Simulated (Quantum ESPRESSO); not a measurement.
# GaP (F-43m) in Quantum ESPRESSO: a series of runs

The runs below take GaP through Berry-phase polarisation, energy-loss spectrum, with WC, PBEsol.

Everything below comes from runs of Quantum ESPRESSO 7.5. Logs are shortened: lines on timing, memory, paths and dates and some standing lists are left out, and cuts for length are marked.

## 1. The structure

The structure is cubic, space group F-43m (No. 216). The conventional cell has a = 5.451 Å, b = 5.451 Å, c = 5.451 Å, α = 90.00°, β = 90.00°, γ = 90.00°. Ga (site symmetry -43m) is surrounded by 4 P at 2.36 Å. Around P (site symmetry -43m) lie 4 Ga at 2.36 Å.

## 2. Berry-phase polarisation, WC (atoms moved at random, drawn with an rms of 0.1 Å)

Contents of pw.in:

```
&CONTROL
  calculation = 'scf'
  prefix = 'pwscf'
  outdir = './tmp'
  pseudo_dir = './pseudo'
  tprnfor = .true.
  tstress = .true.
  disk_io = 'low'
/
&SYSTEM
  ibrav = 0
  celldm(1) = 8
  nat = 2
  ntyp = 2
  ecutwfc = 80
  nbnd = 15
  input_dft = 'wc'
  occupations = 'smearing'
  smearing = 'fd'
  degauss = 0.00367493
/
&ELECTRONS
  conv_thr = 4d-10
  electron_maxstep = 120
  mixing_beta = 0.5
/
ATOMIC_SPECIES
Ga    69.7230 Ga.upf
P     30.9738 P.upf
CELL_PARAMETERS alat
  0.0000000000000   0.6437470151420   0.6437470151420
  0.6437470151420   0.0000000000000   0.6437470151420
  0.6437470151420   0.6437470151420   0.0000000000000
ATOMIC_POSITIONS crystal
Ga     0.0157400000    0.0045280000    0.0066030000
P      0.7279940000    0.7735060000    0.7539700000
K_POINTS automatic
6 6 6 0 0 0
```

Contents of scf2.in:

```
&CONTROL
  calculation = 'scf'
  prefix = 'pwscf'
  outdir = './tmp'
  pseudo_dir = './pseudo'
  tprnfor = .true.
  tstress = .true.
  disk_io = 'low'
/
&SYSTEM
  ibrav = 0
  celldm(1) = 8
  nat = 2
  ntyp = 2
  ecutwfc = 80
  nbnd = 15
  input_dft = 'wc'
  occupations = 'fixed'
/
&ELECTRONS
  conv_thr = 1d-11
  electron_maxstep = 120
  mixing_beta = 0.5
  startingpot = 'file'
  startingwfc = 'file'
/
ATOMIC_SPECIES
Ga    69.7230 Ga.upf
P     30.9738 P.upf
CELL_PARAMETERS alat
  0.0000000000000   0.6437470151420   0.6437470151420
  0.6437470151420   0.0000000000000   0.6437470151420
  0.6437470151420   0.6437470151420   0.0000000000000
ATOMIC_POSITIONS crystal
Ga     0.0157400000    0.0045280000    0.0066030000
P      0.7279940000    0.7735060000    0.7539700000
K_POINTS automatic
6 6 6 0 0 0
```

Contents of berry1.in:

```
&CONTROL
  calculation = 'nscf'
  prefix = 'pwscf'
  outdir = './tmp'
  pseudo_dir = './pseudo'
  disk_io = 'low'
  lberry = .true.
  gdir = 1
  nppstr = 12
/
&SYSTEM
  ibrav = 0
  celldm(1) = 8
  nat = 2
  ntyp = 2
  ecutwfc = 80
  input_dft = 'wc'
  occupations = 'fixed'
  nosym = .true.
/
&ELECTRONS
  conv_thr = 1d-09
  electron_maxstep = 120
  mixing_beta = 0.5
  diago_david_ndim = 4
  startingwfc = 'random'
/
ATOMIC_SPECIES
Ga    69.7230 Ga.upf
P     30.9738 P.upf
CELL_PARAMETERS alat
  0.0000000000000   0.6437470151420   0.6437470151420
  0.6437470151420   0.0000000000000   0.6437470151420
  0.6437470151420   0.6437470151420   0.0000000000000
ATOMIC_POSITIONS crystal
Ga     0.0157400000    0.0045280000    0.0066030000
P      0.7279940000    0.7735060000    0.7539700000
K_POINTS automatic
12 6 6 0 0 0
```

Contents of berry2.in:

```
&CONTROL
  calculation = 'nscf'
  prefix = 'pwscf'
  outdir = './tmp'
  pseudo_dir = './pseudo'
  disk_io = 'low'
  lberry = .true.
  gdir = 2
  nppstr = 12
/
&SYSTEM
  ibrav = 0
  celldm(1) = 8
  nat = 2
  ntyp = 2
  ecutwfc = 80
  input_dft = 'wc'
  occupations = 'fixed'
  nosym = .true.
/
&ELECTRONS
  conv_thr = 1d-09
  electron_maxstep = 120
  mixing_beta = 0.5
  diago_david_ndim = 4
  startingwfc = 'random'
/
ATOMIC_SPECIES
Ga    69.7230 Ga.upf
P     30.9738 P.upf
CELL_PARAMETERS alat
  0.0000000000000   0.6437470151420   0.6437470151420
  0.6437470151420   0.0000000000000   0.6437470151420
  0.6437470151420   0.6437470151420   0.0000000000000
ATOMIC_POSITIONS crystal
Ga     0.0157400000    0.0045280000    0.0066030000
P      0.7279940000    0.7735060000    0.7539700000
K_POINTS automatic
6 12 6 0 0 0
```

Contents of berry3.in:

```
&CONTROL
  calculation = 'nscf'
  prefix = 'pwscf'
  outdir = './tmp'
  pseudo_dir = './pseudo'
  disk_io = 'low'
  lberry = .true.
  gdir = 3
  nppstr = 12
/
&SYSTEM
  ibrav = 0
  celldm(1) = 8
  nat = 2
  ntyp = 2
  ecutwfc = 80
  input_dft = 'wc'
  occupations = 'fixed'
  nosym = .true.
/
&ELECTRONS
  conv_thr = 1d-09
  electron_maxstep = 120
  mixing_beta = 0.5
  diago_david_ndim = 4
  startingwfc = 'random'
/
ATOMIC_SPECIES
Ga    69.7230 Ga.upf
P     30.9738 P.upf
CELL_PARAMETERS alat
  0.0000000000000   0.6437470151420   0.6437470151420
  0.6437470151420   0.0000000000000   0.6437470151420
  0.6437470151420   0.6437470151420   0.0000000000000
ATOMIC_POSITIONS crystal
Ga     0.0157400000    0.0045280000    0.0066030000
P      0.7279940000    0.7735060000    0.7539700000
K_POINTS automatic
6 6 12 0 0 0
```

Potentials or basis: unnamed-code NC SR PBE.

Started as:

```sh
OMP_NUM_THREADS=1 pw.x -in pw.in > pw.out
OMP_NUM_THREADS=1 pw.x -in scf2.in > scf2.out
OMP_NUM_THREADS=1 pw.x -in berry1.in > berry1.out
OMP_NUM_THREADS=1 pw.x -in berry2.in > berry2.out
OMP_NUM_THREADS=1 pw.x -in berry3.in > berry3.out
```

pw.out:

```text
[... set-up lines left out ...]
     Self-consistent Calculation

     iteration #  1     ecut=    80.00 Ry     beta= 0.50
     Davidson diagonalization with overlap
     ethr =  1.00E-02,  avg # of iterations =  4.8

     Threshold (ethr) on eigenvalues was too large:
     Diagonalizing with lowered threshold

     Davidson diagonalization with overlap
     ethr =  3.83E-04,  avg # of iterations =  2.6

     total energy              =    -166.60516545 Ry
     estimated scf accuracy    <       0.06913956 Ry

     iteration #  2     ecut=    80.00 Ry     beta= 0.50
     Davidson diagonalization with overlap
     ethr =  3.84E-04,  avg # of iterations =  2.6

     total energy              =    -166.61572043 Ry
     estimated scf accuracy    <       0.00630932 Ry

     iteration #  3     ecut=    80.00 Ry     beta= 0.50
     Davidson diagonalization with overlap
     ethr =  3.51E-05,  avg # of iterations =  4.7

     total energy              =    -166.61592032 Ry
     estimated scf accuracy    <       0.00111509 Ry

     iteration #  4     ecut=    80.00 Ry     beta= 0.50
     Davidson diagonalization with overlap
     ethr =  6.19E-06,  avg # of iterations =  3.1

     total energy              =    -166.61596869 Ry
     estimated scf accuracy    <       0.00001729 Ry

     iteration #  5     ecut=    80.00 Ry     beta= 0.50
     Davidson diagonalization with overlap
     ethr =  9.61E-08,  avg # of iterations =  2.7

     total energy              =    -166.61597263 Ry
     estimated scf accuracy    <       0.00000252 Ry

     iteration #  6     ecut=    80.00 Ry     beta= 0.50
     Davidson diagonalization with overlap
     ethr =  1.40E-08,  avg # of iterations =  1.8

     total energy              =    -166.61597289 Ry
     estimated scf accuracy    <       0.00000010 Ry

     iteration #  7     ecut=    80.00 Ry     beta= 0.50
     Davidson diagonalization with overlap
     ethr =  5.52E-10,  avg # of iterations =  2.5

     total energy              =    -166.61597293 Ry
     estimated scf accuracy    <       0.00000001 Ry

     iteration #  8     ecut=    80.00 Ry     beta= 0.50
     Davidson diagonalization with overlap
     ethr =  6.59E-11,  avg # of iterations =  2.3

     total energy              =    -166.61597293 Ry
     estimated scf accuracy    <          2.0E-09 Ry

     iteration #  9     ecut=    80.00 Ry     beta= 0.50
     Davidson diagonalization with overlap
     ethr =  1.09E-11,  avg # of iterations =  1.9

     End of self-consistent calculation

     Number of k-points >= 100: set verbosity='high' to print the bands.

     the Fermi energy is     8.3266 ev

!    total energy              =    -166.61597293 Ry
     estimated scf accuracy    <          1.7E-10 Ry
     smearing contrib. (-TS)   =      -0.00000006 Ry
     internal energy E=F+TS    =    -166.61597287 Ry

     The total energy is F=E-TS. E is the sum of the following terms:
     one-electron contribution =     -76.59855314 Ry
     hartree contribution      =      52.14212937 Ry
     xc contribution           =     -45.74743895 Ry
     ewald contribution        =     -96.41211015 Ry

     convergence has been achieved in   9 iterations

     Forces acting on atoms (cartesian axes, Ry/au):

     atom    1 type  1   force =     0.02436967   -0.04522802   -0.02608910
     atom    2 type  2   force =    -0.02436967    0.04522802    0.02608910

     Total force =     0.081487     Total SCF correction =     0.000056

     Computing stress (Cartesian axis) and pressure

          total   stress  (Ry/bohr**3)                   (kbar)     P=        5.35
   0.00004709  -0.00013672  -0.00023992            6.93      -20.11      -35.29
  -0.00013672   0.00001691   0.00012752          -20.11        2.49       18.76
  -0.00023992   0.00012752   0.00004511          -35.29       18.76        6.64

=------------------------------------------------------------------------------=
   JOB DONE.
=------------------------------------------------------------------------------=
```

Run time: 2.5 min. Hardware: 1 thread of AMD EPYC 9R45 (Zen 5), shared host; peak memory 0.15 GiB.

Results:

```
Free energy            : -2266.9258 eV
Pressure               : 0.5 GPa
Largest force          : 1.481 eV/Å
Band gap on the k mesh : 0.96 eV, indirect (least direct gap 1.38 eV)
```

Forces in eV/Å, atoms in the order of the input:
```
Ga   0.627 -1.163 -0.671
P   -0.627  1.163  0.671
```

Stress tensor (GPa, compression positive):
```
 0.69 -2.01 -3.53
-2.01  0.25  1.88
-3.53  1.88  0.66
```

Levels at points of the mesh, in eV from the valence-band top:
| k point | band 5 | band 6 | band 7 | band 8 | band 9 | band 10 | band 11 | band 12 | band 13 | band 14 |
| --- | --- | --- | --- | --- | --- | --- | --- | --- | --- | --- |
| (0.00, 0.00, 0.00) | -14.76 | -12.85 | -0.77 | -0.19 | 0.00 | 1.38 | 3.34 | 3.41 | 3.81 | 8.16 |
| (0.00, 0.00, -0.50) | -14.75 | -10.77 | -7.06 | -1.75 | -1.09 | 1.23 | 3.86 | 4.82 | 7.73 | 10.31 |
| (0.00, -0.50, -0.50) | -14.74 | -9.87 | -7.16 | -3.04 | -2.97 | 1.09 | 1.43 | 10.15 | 10.29 | 10.69 |
| (0.50, 0.50, 0.50) | -14.75 | -10.86 | -6.77 | -1.77 | -1.16 | 1.10 | 3.81 | 4.63 | 7.63 | 10.42 |
| (-0.50, 0.00, 0.00) | -14.77 | -10.61 | -7.47 | -1.52 | -1.27 | 1.47 | 4.31 | 4.69 | 7.88 | 10.09 |
| (0.00, -0.50, 0.00) | -14.75 | -10.85 | -6.80 | -1.77 | -1.14 | 1.11 | 3.81 | 4.66 | 7.64 | 10.41 |
| (-0.50, 0.00, -0.50) | -14.74 | -9.88 | -7.10 | -3.17 | -2.89 | 0.96 | 1.57 | 10.06 | 10.34 | 10.67 |
| (-0.50, -0.50, 0.00) | -14.74 | -9.87 | -7.16 | -3.05 | -2.95 | 1.08 | 1.44 | 10.15 | 10.30 | 10.68 |

Berry-phase polarisation along the lattice vectors (C/m²): -0.261, -0.444, -0.372; quanta: 1.525, 1.525, 1.525

Berry phases in units of 2π:
```csv
direction,ionic,electronic,their sum is defined modulo
a1,-0.155,-0.015,1
a2,-0.074,-0.217,1
a3,-0.144,-0.099,1
```

Caveat: the potentials were made for another functional, which shifts forces and pressure.

## 3. Energy-loss spectrum, PBEsol

Contents of pw.in:

```
&CONTROL
  calculation = 'scf'
  prefix = 'pwscf'
  outdir = './tmp'
  pseudo_dir = './pseudo'
  tprnfor = .true.
  tstress = .true.
  disk_io = 'low'
/
&SYSTEM
  ibrav = 0
  nat = 2
  ntyp = 2
  ecutwfc = 80
  nbnd = 15
  occupations = 'smearing'
  smearing = 'fd'
  degauss = 0.00367493
/
&ELECTRONS
  conv_thr = 4d-10
  electron_maxstep = 120
  mixing_beta = 0.5
/
ATOMIC_SPECIES
Ga    69.7230 Ga.upf
P     30.9738 P.upf
CELL_PARAMETERS bohr
   0.0000000000    5.1499761211    5.1499761211
   5.1499761211    0.0000000000    5.1499761211
   5.1499761211    5.1499761211    0.0000000000
ATOMIC_POSITIONS bohr
Ga     0.0000000000    0.0000000000    0.0000000000
P      7.7249641817    7.7249641817    7.7249641817
K_POINTS automatic
4 4 4 1 1 1
```

Contents of scf2.in:

```
&CONTROL
  calculation = 'scf'
  prefix = 'pwscf'
  outdir = './tmp'
  pseudo_dir = './pseudo'
  tprnfor = .true.
  tstress = .true.
  disk_io = 'low'
/
&SYSTEM
  ibrav = 0
  nat = 2
  ntyp = 2
  ecutwfc = 80
  nbnd = 15
  occupations = 'fixed'
/
&ELECTRONS
  conv_thr = 1d-11
  electron_maxstep = 120
  mixing_beta = 0.5
  startingpot = 'file'
  startingwfc = 'file'
/
ATOMIC_SPECIES
Ga    69.7230 Ga.upf
P     30.9738 P.upf
CELL_PARAMETERS bohr
   0.0000000000    5.1499761211    5.1499761211
   5.1499761211    0.0000000000    5.1499761211
   5.1499761211    5.1499761211    0.0000000000
ATOMIC_POSITIONS bohr
Ga     0.0000000000    0.0000000000    0.0000000000
P      7.7249641817    7.7249641817    7.7249641817
K_POINTS automatic
4 4 4 1 1 1
```

Contents of eels.in:

```
&LR_INPUT
  prefix = 'pwscf'
  outdir = './tmp'
  restart_step = 5000
  restart = .false.
/
&LR_CONTROL
  calculator = 'lanczos'
  approximation = 'RPA_with_CLFE'
  q1 = 0.6133967602
  q2 = 0
  q3 = 0
  itermax = 800
/
```

Contents of spectrum.in:

```
&LR_INPUT
  prefix = 'pwscf'
  outdir = './tmp'
  eels = .true.
  itermax0 = 800
  itermax = 20000
  extrapolation = 'osc'
  epsil = 0.05
  units = 1
  start = 0
  end = 40
  increment = 0.2
/
```

Contents of spectrum_short.in:

```
&LR_INPUT
  prefix = 'pwscf'
  outdir = './tmp'
  eels = .true.
  itermax0 = 532
  itermax = 20000
  extrapolation = 'osc'
  epsil = 0.05
  units = 1
  start = 0
  end = 40
  increment = 0.2
/
```

Potentials or basis: PseudoDojo 0.4.1 SR PBEsol standard.

Started as:

```sh
OMP_NUM_THREADS=1 pw.x -in pw.in > pw.out
OMP_NUM_THREADS=1 pw.x -in scf2.in > scf2.out
OMP_NUM_THREADS=1 turbo_eels.x -in eels.in > eels.out
OMP_NUM_THREADS=1 turbo_spectrum.x -in spectrum.in > spectrum.out
OMP_NUM_THREADS=1 turbo_spectrum.x -in spectrum_short.in > spectrum_short.out
```

pw.out:

```text
This program is part of the open-source Quantum ESPRESSO suite
     for quantum simulation of materials; please cite
         "P. Giannozzi et al., J. Phys.:Condens. Matter 21 395502 (2009);
         "P. Giannozzi et al., J. Phys.:Condens. Matter 29 465901 (2017);
         "P. Giannozzi et al., J. Chem. Phys. 152 154105 (2020);
     in publications or presentations arising from this work. More details at

     Message from routine setup:
     using ibrav=0 with symmetry is DISCOURAGED, use correct ibrav instead

     G-vector sticks info
     --------------------
     sticks:   dense  smooth     PW     G-vecs:    dense   smooth      PW
     Sum        1159    1159    349                26469    26469    4279

     Using Slab Decomposition

     bravais-lattice index     =            0
     lattice parameter (alat)  =       7.2832  a.u.
     unit-cell volume          =     273.1780 (a.u.)^3
     number of atoms/cell      =            2
     number of atomic types    =            2
     number of electrons       =        18.00
     number of Kohn-Sham states=           15
     kinetic-energy cutoff     =      80.0000  Ry
     charge density cutoff     =     320.0000  Ry
     scf convergence threshold =      4.0E-10
     mixing beta               =       0.5000
     number of iterations used =            8  plain     mixing
     Exchange-correlation= PBESOL
                           (   1   4  10   8   0   0   0)

     celldm(1)=   7.283166  celldm(2)=   0.000000  celldm(3)=   0.000000
     celldm(4)=   0.000000  celldm(5)=   0.000000  celldm(6)=   0.000000

     crystal axes: (cart. coord. in units of alat)
               a(1) = (   0.000000   0.707107   0.707107 )
               a(2) = (   0.707107   0.000000   0.707107 )
               a(3) = (   0.707107   0.707107   0.000000 )

     reciprocal axes: (cart. coord. in units 2 pi/alat)
               b(1) = ( -0.707107  0.707107  0.707107 )
               b(2) = (  0.707107 -0.707107  0.707107 )
               b(3) = (  0.707107  0.707107 -0.707107 )

     PseudoPot. # 1 for Ga read from file:
     Ga.upf
     Pseudo is Norm-conserving + core correction, Zval = 13.0
     Generated using ONCVPSP code by D. R. Hamann
     Using radial grid of 1902 points,  6 beta functions with:
                l(1) =   0
                l(2) =   0
                l(3) =   1
                l(4) =   1
[... 30 lines left out ...]
        k(    2) = (   0.2651650   0.2651650  -0.0883883), wk =   0.1875000
        k(    3) = (  -0.2651650  -0.2651650   0.4419417), wk =   0.1875000
        k(    4) = (  -0.0883883  -0.0883883   0.2651650), wk =   0.1875000
        k(    5) = (   0.4419417   0.0883883   0.0883883), wk =   0.1875000
        k(    6) = (  -0.0883883  -0.4419417   0.6187184), wk =   0.3750000
        k(    7) = (   0.0883883  -0.2651650   0.4419417), wk =   0.3750000
        k(    8) = (  -0.6187184   0.0883883   0.0883883), wk =   0.1875000
        k(    9) = (   0.2651650   0.2651650   0.2651650), wk =   0.0625000
        k(   10) = (  -0.2651650  -0.2651650   0.7954951), wk =   0.1875000

     Dense  grid:    26469 G-vectors     FFT dimensions: (  45,  45,  45)

     Initial potential from superposition of free atoms

     starting charge      17.9974, renormalised to      18.0000
     Starting wfcs are   13 randomized atomic wfcs +    2 random wfcs

     Self-consistent Calculation

     iteration #  1     ecut=    80.00 Ry     beta= 0.50
     Davidson diagonalization with overlap
     ethr =  1.00E-02,  avg # of iterations =  5.0

     Threshold (ethr) on eigenvalues was too large:
     Diagonalizing with lowered threshold

     Davidson diagonalization with overlap
     ethr =  3.76E-04,  avg # of iterations =  2.3

     total energy              =    -166.59421926 Ry
     estimated scf accuracy    <       0.06755897 Ry
[... 50 lines left out ...]
     iteration #  9     ecut=    80.00 Ry     beta= 0.50
     Davidson diagonalization with overlap
     ethr =  4.11E-11,  avg # of iterations =  2.0

     End of self-consistent calculation

          k = 0.0884 0.0884 0.0884 (  3311 PWs)   bands (ev):

    -7.0681  -7.0498  -7.0498  -6.9556  -6.9556  -4.7968   5.8672   7.2878
     7.2878   9.8957  11.6988  11.6988  11.9112  16.5837  16.5840

          k = 0.2652 0.2652-0.0884 (  3310 PWs)   bands (ev):

    -7.1135  -7.0336  -7.0318  -6.9579  -6.9509  -3.8014   2.9004   5.4264
     6.8120  10.3665  12.3497  12.3749  13.8278  15.6762  17.9312

          k =-0.2652-0.2652 0.4419 (  3300 PWs)   bands (ev):
[... 16 lines left out ...]
    -7.1516  -7.0147  -6.9984  -6.9719  -6.9449  -2.1375   1.0543   3.7525
     4.8102  10.6532  12.3235  13.6361  15.5874  17.0998  19.7133

          k = 0.0884-0.2652 0.4419 (  3296 PWs)   bands (ev):

    -7.1363  -7.0242  -7.0147  -6.9643  -6.9466  -2.9683   1.7788   4.4405
     5.7771  10.9236  11.8730  13.1221  14.5601  16.9888  18.9267

          k =-0.6187 0.0884 0.0884 (  3295 PWs)   bands (ev):

    -7.1635  -6.9988  -6.9940  -6.9844  -6.9370  -2.2275   1.0634   4.3345
     4.9873   9.3006  10.2834  16.2694  16.6303  18.5747  19.4278

          k = 0.2652 0.2652 0.2652 (  3305 PWs)   bands (ev):
[... 6 lines left out ...]
    -7.1426  -7.0206  -7.0107  -6.9614  -6.9501  -2.4613   1.1787   3.7973
     5.7737  10.1490  13.0984  14.0414  14.9834  16.6706  17.1106

     the Fermi energy is     8.2622 ev

!    total energy              =    -166.60449452 Ry
     estimated scf accuracy    <          3.8E-11 Ry
     smearing contrib. (-TS)   =      -0.00000000 Ry
     internal energy E=F+TS    =    -166.60449452 Ry

     The total energy is F=E-TS. E is the sum of the following terms:
     one-electron contribution =     -76.78973048 Ry
     hartree contribution      =      52.18584302 Ry
     xc contribution           =     -45.52298317 Ry
     ewald contribution        =     -96.47762389 Ry

     convergence has been achieved in   9 iterations

     Forces acting on atoms (cartesian axes, Ry/au):

     atom    1 type  1   force =    -0.00000000    0.00000000   -0.00000000
     atom    2 type  2   force =     0.00000000   -0.00000000    0.00000000

     Total force =     0.000000     Total SCF correction =     0.000000

     Computing stress (Cartesian axis) and pressure

          total   stress  (Ry/bohr**3)                   (kbar)     P=       -5.26
  -0.00003574  -0.00000000  -0.00000000           -5.26       -0.00       -0.00
  -0.00000000  -0.00003574  -0.00000000           -0.00       -5.26       -0.00
  -0.00000000  -0.00000000  -0.00003574           -0.00       -0.00       -5.26

=------------------------------------------------------------------------------=
   JOB DONE.
=------------------------------------------------------------------------------=
```

It took 13 min on 1 thread of AMD EPYC 9R45 (Zen 5), shared host; peak memory 0.71 GiB.

Results:

- Free energy: -2266.7696 eV
- Pressure: -0.5 GPa
- Peak of the energy-loss function: 21.8 eV

Energy-loss function at q = [1.0, 0.0, 0.0] (Å⁻¹, cartesian):
```json
{"energy (eV)": "0.0", "loss": "0.000"}
{"energy (eV)": "1.8", "loss": "0.008"}
{"energy (eV)": "3.4", "loss": "0.020"}
{"energy (eV)": "5.2", "loss": "0.058"}
{"energy (eV)": "7.0", "loss": "0.126"}
{"energy (eV)": "8.6", "loss": "0.197"}
{"energy (eV)": "10.4", "loss": "0.265"}
{"energy (eV)": "12.2", "loss": "0.430"}
{"energy (eV)": "13.8", "loss": "0.604"}
{"energy (eV)": "15.6", "loss": "0.913"}
{"energy (eV)": "17.4", "loss": "0.911"}
{"energy (eV)": "19.0", "loss": "1.165"}
{"energy (eV)": "20.8", "loss": "1.326"}
{"energy (eV)": "22.4", "loss": "1.327"}
{"energy (eV)": "24.2", "loss": "0.878"}
{"energy (eV)": "26.0", "loss": "0.627"}
{"energy (eV)": "27.6", "loss": "0.425"}
{"energy (eV)": "29.4", "loss": "0.297"}
{"energy (eV)": "31.2", "loss": "0.234"}
{"energy (eV)": "32.8", "loss": "0.178"}
{"energy (eV)": "34.6", "loss": "0.151"}
{"energy (eV)": "36.4", "loss": "0.125"}
{"energy (eV)": "38.0", "loss": "0.117"}
{"energy (eV)": "39.8", "loss": "0.109"}
```
